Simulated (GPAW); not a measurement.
Runs of GPAW 26.7.0 on BaBrF. It takes space group P4/nmm (No. 129, tetragonal). The conventional cell has a = 4.508 Å, b = 4.508 Å, c = 7.441 Å, α = 90.00°, β = 90.00°, γ = 90.00°. Ba (site symmetry 4mm) has 4 F at 2.67 Å as nearest neighbours. Br (site symmetry 4mm) is surrounded by 5 Ba at 3.40 to 3.41 Å and 4 F at 3.45 Å and 4 Br at 3.89 Å. F (site symmetry -4m2) has 4 Ba at 2.67 Å as nearest neighbours. 

| task | level | potentials or basis | k mesh | band path | band points | ranks | gap on the mesh (eV) | pressure (GPa) | largest force (eV/Å) |
| --- | --- | --- | --- | --- | --- | --- | --- | --- | --- |
| band structure | PBEsol | PAW data sets generated in the run's folder for this functional, pw | 4 × 4 × 3 | GXMGZRAZ,XR,MA | 60 | - | 4.74 | (b) | 0.01 |
| single point | PBEsol | PAW data sets generated in the run's folder for this functional, pw | 6 × 6 × 4 | - | - | - | 4.74 | -1.2 | 0.01 |
| band structure | r2SCAN | GPAW PAW data sets (gpaw-data 1.2.1), pw | 4 × 4 × 3 | GXMGZRAZ,XR,MA | 60 | - | (a) | 0.5 | 0.06 |
| band structure | LDA | the program's PAW data sets (release 1.2.1) made for this functional, pw | 4 × 4 × 3 | GXMGZRAZ,XR,MA | 60 | - | 4.64 | -3.3 | (c) |

Alike in all rows: no spin polarisation; cell as given; cutoff (eV) 800; smearing fermi-dirac 0.05 eV.

Problem. Fill in the values left out.

Solution. (a) 5.40; (b) -1.1; (c) 0.13.

Caveats: spin-orbit coupling is left out, which moves the levels of the heavy elements; the PAW data sets were made with another functional, which shifts forces and pressure a little (some runs).

A k mesh can miss the band edges, and the runs leave out spin-orbit coupling on Ba, Br.

Not every run made on this cell is shown here.

Wall-clock times with 6 atoms in the input: PBEsol single point, 98 s; PBEsol band structure, 3.6 min; LDA band structure, 4.4 min; r2SCAN band structure, 17 min. They ran on one thread of Arm Neoverse V2 or Intel Xeon 6975P-C (Granite Rapids). Each time covers all that its run computed. The hosts were shared with other jobs, which can slow a run.
